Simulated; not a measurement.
Crystal: TiTe2.

```
CELL_PARAMETERS angstrom
3.77700 0.00000 0.00000
-1.88850 3.27098 0.00000
0.00000 0.00000 6.49800
ATOMIC_POSITIONS crystal
Te 0.33333 0.66667 0.73720
Te 0.66667 0.33333 0.26280
Ti 0.00000 0.00000 0.00000
```

Base run:

* Program: an electronic-structure code
* Functional: LDA
* Potentials or basis: all-electron LAPW, scalar-relativistic
* Cutoff: 221 eV
* Density cutoff: 886 eV
* Basis error allowed: 0.002 eV/atom
* k mesh: 8 × 8 × 4
* Occupations: fermi-dirac, width 0.05 eV
* Spin: no spin polarisation

Its results: pressure -4.1 GPa; largest force 0.308 eV/Å.

Task: After a change of settings the same cell gave: pressure 0.9 GPa; largest force 0.219 eV/Å. Which change was it?
A. functional from LDA to PBEsol
B. functional from LDA to r2SCAN
C. functional from LDA to PBEsol; potentials or basis from all-electron LAPW, scalar-relativistic to all-electron PAW datasets made for the crystal

Result: B.

Not every run made on this cell is shown here.

Timing: 6 timed runs behind this (inputs of 3 atoms) needed 6 to 16 s of wall time each (median 13 s), on 2 threads of AMD EPYC 9R14 (Zen 4) or Arm Neoverse V2. The hosts were shared with other jobs. The program was a development build.
